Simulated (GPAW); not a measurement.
## Ge: relaxation of cell and atoms with PBEsol

Crystal: Ge.

```
CELL_PARAMETERS angstrom
-2.57449 2.57449 1.39741
2.57449 -2.57449 1.39741
2.57449 2.57449 -1.39741
ATOMIC_POSITIONS crystal
Ge 0.50000 0.50000 0.00000
Ge 0.25000 0.75000 0.50000
```

This isn't the form of Ge at room conditions, which is diamond.

```json
{
  "Program": "GPAW 26.7.0",
  "Task": "relaxation of cell and atoms",
  "Functional": "PBEsol",
  "Potentials or basis": "PAW data sets generated in the run's folder for this functional",
  "Cutoff": "600 eV",
  "Basis": "pw",
  "k mesh": "9 × 9 × 9",
  "Occupations": "fermi-dirac, width 0.05 eV",
  "Spin": "no spin polarisation",
  "Maxiter": "150",
  "Optimizer": "BFGS",
  "Fmax": "0.02 eV/Å",
  "Max steps": "60",
  "Convergence": "density=1e-05 forces=0.0001"
}
```

| Item | Value |
| --- | --- |
| Relaxed volume | 18.33 Å³/atom |
| Relaxed cell | a = 3.885 Å, b = 3.885 Å, c = 3.885 Å, α = 97.40°, β = 97.40°, γ = 137.95° |
| Space group after relaxing (to 0.05 Å) | I4_1/amd (No. 141) |
| Energy gained by relaxing | 0.5 meV/atom |
| Ionic steps | 3 |
| Pressure after relaxing | 0.0 GPa |
| Band gap on the k mesh | none (metal or under the smearing width) |

The path:
```tsv
step	energy change (eV)	largest force (eV/Å)	pressure (GPa)	volume (Å³)
1	0.0000	0.0000	-0.83	37.05
2	-0.0004	0.0000	-0.67	36.97
3	-0.0010	0.0000	0.01	36.66
```

Final structure:
```xyz
2
Lattice="-2.5642 2.5642 1.3939 2.5642 -2.5642 1.3939 2.5642 2.5642 -1.3939" Properties=species:S:1:pos:R:3 pbc="T T T"
Ge    0.0000    0.0000    1.3939
Ge    2.5642    0.0000    0.6970
```

Levels at points of the mesh, in eV from the Fermi level:
| k point | band 2 | band 3 | band 4 | band 5 | band 6 | band 7 |
| --- | --- | --- | --- | --- | --- | --- |
| (0.00, 0.00, 0.00) | -4.04 | -2.38 | -2.38 | 3.18 | 7.68 | 7.68 |

Run time: 47 s on 1 thread of Arm Neoverse V2, on a shared host, peak memory 0.21 GiB.

Caveat: the real-space grid changes only in steps as the cell moves.
